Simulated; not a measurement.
**LaIr2Si2 (I4/mmm): equation of state**

The task here is to estimate one member of a computed series from the others.

Method: DFT PBE, scalar-relativistic, plane waves, PAW.

**The system as given**

It takes space group I4/mmm (No. 139, tetragonal). The conventional cell has a = 4.140 Å, b = 4.140 Å, c = 10.380 Å, α = 90.00°, β = 90.00°, γ = 90.00°. Around La (site symmetry 4/mmm) lie 8 Si at 3.21 Å and 8 Ir at 3.32 Å. Si (site symmetry 4mm) has 4 Ir at 2.43 Å and 1 Si at 2.65 Å and 4 La at 3.21 Å as nearest neighbours. Around Ir (site symmetry -4m2) lie 4 Si at 2.43 Å.

Structure file:

```xyz
5
Lattice="-2.0702 2.0702 5.1899 2.0702 -2.0702 5.1899 2.0702 2.0702 -5.1899" Properties=species:S:1:pos:R:3 pbc="T T T"
La    0.0000    0.0000    0.0000
Si    0.0000    0.0000    3.8629
Si    0.0000    0.0000    6.5170
Ir    0.0000    2.0702    2.5950
Ir    2.0702    0.0000    2.5950
```

An earlier run at PBE left this cell at 17.795 Å³/atom and 0.01 GPa (14×14×14 mesh).

Volume factors to run: 0.980, 1.020, 0.960, 1.040.

The first run:

input.yaml

```yaml
crystal:
  lattice:
    - [-2.0563309127, 2.0563309127, 5.1550979782]
    - [2.0563309127, -2.0563309127, 5.1550979782]
    - [2.0563309127, 2.0563309127, -5.1550979782]
  atoms:
    - { symbol: La, position: [0.0, 0.0, 0.0] }
    - { symbol: Si, position: [0.3721517596, 0.3721517596, 0.0] }
    - { symbol: Si, position: [0.6278482404, 0.6278482404, 0.0] }
    - { symbol: Ir, position: [0.75, 0.25, 0.5] }
    - { symbol: Ir, position: [0.25, 0.75, 0.5] }
basis:
  ecutwfc: 420
  ecutrho_ratio: 4
kpoints:
  mp_grid: { grid: [14, 14, 14] }
hamiltonian:
  xc: pbe
scf:
  occupations: { method: gaussian, width: 0.05 }
output:
  forces: true
  stress: true
  eigenvalues: true
relax:
  f_tol: 0.01
  max_steps: 40
  cell: { stress_tol: 0.1, fix: [volume] }
```

On the command line:

```sh
$ dft run input.yaml --threads 2 --pin off --max-ram 5120MiB --backend cpu --events-out ev --progress --plain --runs-dir out
```

Among the steps run: Scaling the volume by 0.980; At 1.020 of the relaxed volume; Volume × 0.960; Volume × 1.040.

One table of the session follows, with a row left open; its other results are not shown here.

It belongs to the step «Energy and pressure against volume». 

| volume (Å³/atom) | energy (meV/atom) | pressure (GPa) |
| --- | --- | --- |
| 17.083 | 13.97 | 6.54 |
| 17.439 | 3.37 | 3.05 |
| 17.795 | 0.00 | 0.01 |
| 18.150 | ? | ? |
| 18.506 | 11.60 | -4.99 |

Q: Estimate the row for volume (Å³/atom) = 18.150 from the others.

Worked estimate for «energy (meV/atom)». A straight line through the neighbours (17.795, 0.00) and (18.506, 11.60) gives 0.00 + (11.60 − 0.00) × (18.150 − 17.795) / (18.506 − 17.795) = 5.79; a parabola fitted to 3 rows on both sides gives 2.74.

**Answer.** energy (meV/atom): 3.01; pressure (GPa): -2.68. In «energy (meV/atom)» the line misses by +2.78 and the parabola by -0.27.

Wall times with 5 atoms in the input, where recorded: PBE fixed-volume relaxation (4 runs), 3.2 to 3.4 min each; PBE single point, 3.5 min. They ran on 2 threads of Arm Neoverse N1. The times give a sense of scale, and aren't a controlled comparison. The hosts were shared, so the times are rough. The program was a development build.
